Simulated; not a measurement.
Molecular dynamics on a 1×1×2 supercell (12 atoms) of OsSb2 (Pnnm), relaxed with r2SCAN. Forces come from PBEsol: a Langevin thermostat at fixed volume, 1300 K, steps of 1 fs. Computed, non-magnetic; the trajectory is short and the cell small, so nothing here is a converged average.

```yaml
crystal:
  lattice:
    - [5.967149995, 0.0, 0.0]
    - [0.0, 6.7228446818, 0.0]
    - [0.0, 0.0, 6.4846529073]
  atoms:
    - { symbol: Sb, position: [0.3180898544, 0.8588810424, 0.25] }
    - { symbol: Sb, position: [0.6819101456, 0.1411189576, 0.25] }
    - { symbol: Sb, position: [0.1819101456, 0.3588810424, 0.0] }
    - { symbol: Sb, position: [0.8180898544, 0.6411189576, 0.0] }
    - { symbol: Os, position: [0.5, 0.5, 0.25] }
    - { symbol: Os, position: [0.0, 0.0, 0.0] }
    - { symbol: Sb, position: [0.3180898544, 0.8588810424, 0.75] }
    - { symbol: Sb, position: [0.6819101456, 0.1411189576, 0.75] }
    - { symbol: Sb, position: [0.1819101456, 0.3588810424, 0.5] }
    - { symbol: Sb, position: [0.8180898544, 0.6411189576, 0.5] }
    - { symbol: Os, position: [0.5, 0.5, 0.75] }
    - { symbol: Os, position: [0.0, 0.0, 0.5] }
kpoints:
  mp_grid: { grid: [2, 2, 2] }
hamiltonian:
  xc: pbesol
scf:
  occupations: { method: fermi_dirac, width: 0.112 }
md:
  ensemble: nvt_langevin
  temperature: 1300
  timestep: 1.0
  n_steps: 20
  initial_velocities: maxwell_boltzmann
  seed: 7918
```

Command: `dft run input.yaml --threads 4 --pin off --max-ram 4608MiB --backend cpu --events-out ev --progress --plain --runs-dir out`.

Q: What wall time did it need on 4 threads of Arm Neoverse N1, with other jobs on the host, load about 0.8 per core, and how much host memory at the peak?

A: About 87 s, with a peak of 1.1 GiB.

| step | t (fs) | T (K) | free energy F from step 0 (meV/atom) | kinetic energy (meV/atom) | largest force (eV/Å) |
| --- | --- | --- | --- | --- | --- |
| 0 | 0 | 1192 | 0.0 | 154.0 | 0.17 |
| 1 | 1 | 1185 | 0.2 | 153.1 | 0.23 |
| 2 | 2 | 1208 | 0.6 | 156.1 | 0.29 |
| 3 | 3 | 1155 | 1.3 | 149.3 | 0.35 |
| 4 | 4 | 1135 | 2.1 | 146.7 | 0.42 |
| 5 | 5 | 1208 | 3.0 | 156.2 | 0.49 |
| 6 | 6 | 1189 | 4.2 | 153.7 | 0.55 |
| 7 | 7 | 1221 | 5.5 | 157.9 | 0.61 |
| 8 | 8 | 1318 | 7.0 | 170.4 | 0.68 |
| 9 | 9 | 1279 | 8.7 | 165.4 | 0.75 |
| 10 | 10 | 1220 | 10.6 | 157.8 | 0.82 |
| 11 | 11 | 1154 | 12.7 | 149.2 | 0.88 |
| 12 | 12 | 1160 | 14.9 | 149.9 | 0.95 |
| 13 | 13 | 1180 | 17.3 | 152.5 | 1.02 |
| 14 | 14 | 1104 | 19.8 | 142.7 | 1.09 |
| 15 | 15 | 1122 | 22.4 | 145.0 | 1.16 |
| 16 | 16 | 1170 | 25.3 | 151.3 | 1.22 |
| 17 | 17 | 1197 | 28.4 | 154.8 | 1.28 |
| 18 | 18 | 1100 | 31.7 | 142.1 | 1.35 |
| 19 | 19 | 1035 | 35.1 | 133.8 | 1.44 |
| 20 | 20 | 1075 | 38.6 | 138.9 | 1.53 |

The temperature starts at 1192 K, is lowest at step 19 (1035 K, 19 fs) and ends at 1075 K. By the last step the atoms have moved 0.09 Å in the root mean square, the drift of the whole cell taken out, 0.16 Å at most.

Positions (Å) and forces (eV/Å) at step 20:
```
Sb   1.923   5.786   1.646    -0.160   0.141   0.230
Sb   4.116   0.994   1.601    -0.398  -0.032   0.472
Sb   1.220   2.338  -0.066    -1.086  -0.029   1.081
Sb   4.893   4.210  -0.098     0.708   0.921   0.721
Os   3.045   3.392   1.637    -1.129  -0.431  -0.382
Os   0.003   0.037   0.075     0.079  -0.933  -1.020
Sb   1.867   5.743   4.929    -0.330   0.089  -0.408
Sb   3.985   0.929   4.867     1.001  -0.210  -0.107
Sb   0.999   2.503   3.263     0.851  -1.032  -0.585
Sb   4.846   4.294   3.192     0.327   1.299   0.354
Os   2.967   3.358   4.853     0.086  -0.020  -0.384
Os  -0.009   0.001   3.274     0.051   0.238   0.029
```
